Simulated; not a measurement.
# Sensitivity of the gradients in Ge5P6O25 to the input

This input was run with an electronic-structure code:

```yaml
crystal:
  lattice:
    - [3.997, 2.307669026, 8.29]
    - [-3.997, 2.307669026, 8.29]
    - [0.0, -4.6153380519, 8.29]
  atoms:
    - { symbol: Ge, position: [0.1752004834, 0.1752004834, 0.1752004834] }
    - { symbol: Ge, position: [0.8247995166, 0.8247995166, 0.8247995166] }
    - { symbol: Ge, position: [0.0, 0.0, 0.0] }
    - { symbol: Ge, position: [0.4309845435, 0.4309845435, 0.4309845435] }
    - { symbol: Ge, position: [0.5690154565, 0.5690154565, 0.5690154565] }
    - { symbol: P, position: [0.3831314372, 0.0659535238, 0.8223866571] }
    - { symbol: P, position: [0.8223866571, 0.3831314372, 0.0659535238] }
    - { symbol: P, position: [0.0659535238, 0.8223866571, 0.3831314372] }
    - { symbol: P, position: [0.6168685628, 0.9340464762, 0.1776133429] }
    - { symbol: P, position: [0.1776133429, 0.6168685628, 0.9340464762] }
    - { symbol: P, position: [0.9340464762, 0.1776133429, 0.6168685628] }
    - { symbol: O, position: [0.4453965619, 0.1820858339, 0.5859876113] }
    - { symbol: O, position: [0.5859876113, 0.4453965619, 0.1820858339] }
    - { symbol: O, position: [0.1820858339, 0.5859876113, 0.4453965619] }
    - { symbol: O, position: [0.5546034381, 0.8179141661, 0.4140123887] }
    - { symbol: O, position: [0.4140123887, 0.5546034381, 0.8179141661] }
    - { symbol: O, position: [0.8179141661, 0.4140123887, 0.5546034381] }
    - { symbol: O, position: [0.5667394531, 0.9015621199, 0.8728581543] }
    - { symbol: O, position: [0.8728581543, 0.5667394531, 0.9015621199] }
    - { symbol: O, position: [0.9015621199, 0.8728581543, 0.5667394531] }
    - { symbol: O, position: [0.4332605469, 0.0984378801, 0.1271418457] }
    - { symbol: O, position: [0.1271418457, 0.4332605469, 0.0984378801] }
    - { symbol: O, position: [0.0984378801, 0.1271418457, 0.4332605469] }
    - { symbol: O, position: [0.2661407034, 0.955595575, 0.8996582625] }
    - { symbol: O, position: [0.8996582625, 0.2661407034, 0.955595575] }
    - { symbol: O, position: [0.955595575, 0.8996582625, 0.2661407034] }
    - { symbol: O, position: [0.7338592966, 0.044404425, 0.1003417375] }
    - { symbol: O, position: [0.1003417375, 0.7338592966, 0.044404425] }
    - { symbol: O, position: [0.044404425, 0.1003417375, 0.7338592966] }
    - { symbol: O, position: [0.5, 0.5, 0.5] }
    - { symbol: O, position: [0.2637052458, 0.2270087868, 0.9049254803] }
    - { symbol: O, position: [0.9049254803, 0.2637052458, 0.2270087868] }
    - { symbol: O, position: [0.2270087868, 0.9049254803, 0.2637052458] }
    - { symbol: O, position: [0.7362947542, 0.7729912132, 0.0950745197] }
    - { symbol: O, position: [0.0950745197, 0.7362947542, 0.7729912132] }
    - { symbol: O, position: [0.7729912132, 0.0950745197, 0.7362947542] }
kpoints:
  mp_grid: { grid: [3, 3, 3] }
scf:
  occupations: { method: fermi_dirac, width: 0.02 }
  convergence: { dr2_threshold: 1.0e-05 }
hamiltonian:
  xc: pbe
  pseudopotentials: { kind: paw }
output:
  forces: true
  stress: true
  populations: true
  efg:
    quadrupole_moments_barn: { Ge: -0.196, O: -0.02558 }
    contact_densities: true
total_charge: -1
```

It converged. Of its output the block on the nuclei alone is shown, without the SCF iterations, energies, forces and stress (one atom of each set):

```
--- PAW observables at the nuclei: V_zz in 10²¹ V/m², potentials from the cell's mean, atoms counted from 1 ---
  atom   1  Ge V_zz =    -0.621225   η = 0.0000   by run symmetry: allowed   C_q = +2.9441 MHz
            electrostatic potential = -4316.709493 V   contact ρ = 210202.360686 e/Å³
  atom   3  Ge V_zz =    -0.539049   η = 0.0000   by run symmetry: allowed   C_q = +2.5547 MHz
            electrostatic potential = -4316.968813 V   contact ρ = 210203.602664 e/Å³
  atom   4  Ge V_zz =    -0.564896   η = 0.0000   by run symmetry: allowed   C_q = +2.6772 MHz
            electrostatic potential = -4317.264678 V   contact ρ = 210228.659090 e/Å³
  atom   6  P  V_zz =    +2.226283   η = 0.6559   by run symmetry: allowed
            electrostatic potential = -1488.056006 V   contact ρ = 16007.645116 e/Å³
  atom  12  O  V_zz =   +12.808852   η = 0.4106   by run symmetry: allowed   C_q = -7.9226 MHz
            electrostatic potential = -619.400793 V   contact ρ = 2156.840064 e/Å³
  atom  18  O  V_zz =   +12.958308   η = 0.1905   by run symmetry: allowed   C_q = -8.0150 MHz
            electrostatic potential = -619.972335 V   contact ρ = 2155.298162 e/Å³
  atom  24  O  V_zz =   +12.056779   η = 0.3570   by run symmetry: allowed   C_q = -7.4574 MHz
            electrostatic potential = -620.049509 V   contact ρ = 2156.104579 e/Å³
  atom  30  O  V_zz =   +16.485978   η = 0.0000   by run symmetry: allowed   C_q = -10.1969 MHz
            electrostatic potential = -620.141990 V   contact ρ = 2157.093306 e/Å³
  atom  31  O  V_zz =   +11.015738   η = 0.5726   by run symmetry: allowed   C_q = -6.8135 MHz
            electrostatic potential = -619.767075 V   contact ρ = 2156.836518 e/Å³
```

**Question.** Can these gradients be trusted, and how do they compare with a run on standard settings?

**Answer.** Not as converged values. Against the standard input the change is `scf.convergence.dr2_threshold`: not typed → 1e-05; `total_charge`: not typed → -1. A site carries the number of its first atom; V_zz in 10²¹ V/m².

| site | V_zz standard | η standard | V_zz here | η here |
| --- | --- | --- | --- | --- |
| Ge1 | -0.65 | 0.00 | -0.62 | 0.00 |
| Ge3 | -0.53 | 0.00 | -0.54 | 0.00 |
| Ge4 | 0.29 | 0.00 | -0.56 | 0.00 |
| P | 2.64 | 0.62 | 2.23 | 0.66 |
| O12 | 13.43 | 0.49 | 12.81 | 0.41 |
| O18 | 13.04 | 0.21 | 12.96 | 0.19 |
| O24 | 12.21 | 0.34 | 12.06 | 0.36 |
| O30 | 16.98 | 0.00 | 16.49 | 0.00 |
| O31 | 11.15 | 0.58 | 11.02 | 0.57 |

The largest change of V_zz is on Ge4, from 0.29 to -0.56. The whole tensor moves most on O12, by 1.93 along its most changed direction. In per cent, |V_zz| changes by -16 on P, -5 to -1 on O (all sites that start above 2). V_zz changes sign on Ge4 (same axis). The changed cell holds a charge of -1 on a uniform background, so it isn't the neutral crystal. It has an odd number of electrons and no spin polarisation, so the extra carrier is shared by both spins and spread out, where a real one carries spin and can localise. At these positions, which the reference run relaxed to, the changed run has forces up to 1.5 eV/Å, so its atoms aren't at their own equilibrium. The gap no longer holds the Fermi energy in the changed run, so its gradients also hang on the k-mesh and the smearing. New warnings: force scf threshold loose. In the changed run the SCF threshold is loose, so its values aren't converged ones.

Cost: of two timed runs behind this (inputs of 36 atoms), the shorter needed 23 s of wall time and the longer 61 s, on 4 threads of Arm Neoverse V1. Launch command: `dft run input.yaml --threads 4 --pin off --max-ram 8192MiB --backend cpu --events-out ev --progress --plain --runs-dir out`. The hosts were shared with other jobs. The program was a development build.
